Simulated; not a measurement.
**InHg: how the settings move a single-point run**

Aim: see which settings change the result for InHg, by how much, and at what cost.

Computed with an electronic-structure code (reference: DFT, r2SCAN, all-electron LAPW, scalar-relativistic, unless a step's input says otherwise).

3 further runs of the same task are left out: 3 that didn't finish.

## (1) The system as given

The structure is trigonal, space group R3m (No. 160). The conventional cell has a = 3.652 Å, b = 3.652 Å, c = 13.328 Å, α = 90.00°, β = 90.00°, γ = 120.00°. In (site symmetry 3m) has 6 Hg at 3.03 to 3.10 Å as nearest neighbours. Around Hg (site symmetry 3m) lie 6 In at 3.03 to 3.10 Å.

Coordinates:

```cif
data_structure
_symmetry_space_group_name_H-M 'P 1'
_symmetry_Int_Tables_number 1
_cell_length_a 4.9175
_cell_length_b 4.9175
_cell_length_c 4.9175
_cell_angle_alpha 43.590
_cell_angle_beta 43.590
_cell_angle_gamma 43.590
_cell_volume 51.30
loop_
_atom_site_label
_atom_site_type_symbol
_atom_site_fract_x
_atom_site_fract_y
_atom_site_fract_z
_atom_site_occupancy
In1 In 0.50375 0.50375 0.50375 1
Hg1 Hg 0.00000 0.00000 0.00000 1
```

## (2) Reference

input.yaml

```yaml
crystal:
  lattice:
    - [1.8257935253, 1.0541223833, 4.4425969512]
    - [-1.8257935253, 1.0541223833, 4.4425969512]
    - [0.0, -2.1082447666, 4.4425969512]
  atoms:
    - { symbol: In, position: [0.5037515595, 0.5037515595, 0.5037515595] }
    - { symbol: Hg, position: [0.0, 0.0, 0.0] }
kpoints:
  mp_grid: { grid: [12, 12, 12] }
scf:
  occupations: { method: fermi_dirac, width: 0.05 }
hamiltonian:
  xc: r2scan
  pseudopotentials: { kind: all_electron, lapw: { basis_error: 0.001 } }
output:
  forces: true
  stress: true
  eigenvalues: true
```

Run with:

```
$ dft run input.yaml --threads 1 --pin off --max-ram 2048MiB --backend cpu --events-out ev --progress --plain --runs-dir out
```

## (3) Changed: n_extra_bands 32, dispersion d3bj, xc_grid 3

Edit input.yaml of step 2 so:

```diff
@@ -12,2 +12,3 @@
   occupations: { method: fermi_dirac, width: 0.05 }
+  n_extra_bands: 32
 hamiltonian:
@@ -15,2 +16,3 @@
   pseudopotentials: { kind: all_electron, lapw: { basis_error: 0.001 } }
+  dispersion: d3bj
 output:
@@ -19 +21,3 @@
   eigenvalues: true
+basis:
+  xc_grid: 3
```

**Question.** What will these runs give? Wanted: for each run, ending; energy change; pressure; gap; force.

As calculated:

| run | ending | energy change | pressure (GPa) | gap (eV) | force (eV/Å) | cycles | time |
| --- | --- | --- | --- | --- | --- | --- | --- |
| reference | converged | 0 | 0.0 | 0.00 | 0.19 | 8 | 1.9 min |
| 1: n_extra_bands 32, dispersion d3bj, xc_grid 3 | converged | -178.0 meV/atom (offset of the dispersion model) | -1.1 | 0.00 | 0.19 | 8 | 4 min |

Residual by cycle in the longest SCF loop of each run; runs are numbered as in the table. The quantity is the density residual dr2, in eV.

| cycle | reference | run 1 |
| --- | --- | --- |
| 1 | 0.0663 | 0.0663 |
| 2 | 0.00216 | 0.00217 |
| 3 | 0.00213 | 0.00213 |
| 4 | 2.8e-4 | 2.8e-4 |
| 5 | 2.5e-5 | 2.5e-5 |
| 6 | 1.8e-6 | 1.8e-6 |
| 7 | 2.8e-7 | 2.8e-7 |
| 8 | 1.2e-8 | 1.3e-8 |

The energy moves by -178.0 meV/atom, nearly all of it the dispersion term itself (-178.0 meV/atom); that offset belongs to the model and is no gain or loss of stability; the pressure goes from 0.0 to -1.1 GPa. The damping parameters are borrowed, as the log notes.

Of two timed runs behind this (inputs of 2 atoms), the shorter took 1.9 min of wall time and the longer 4 min, on one thread (processor not recorded). The program was a development build.
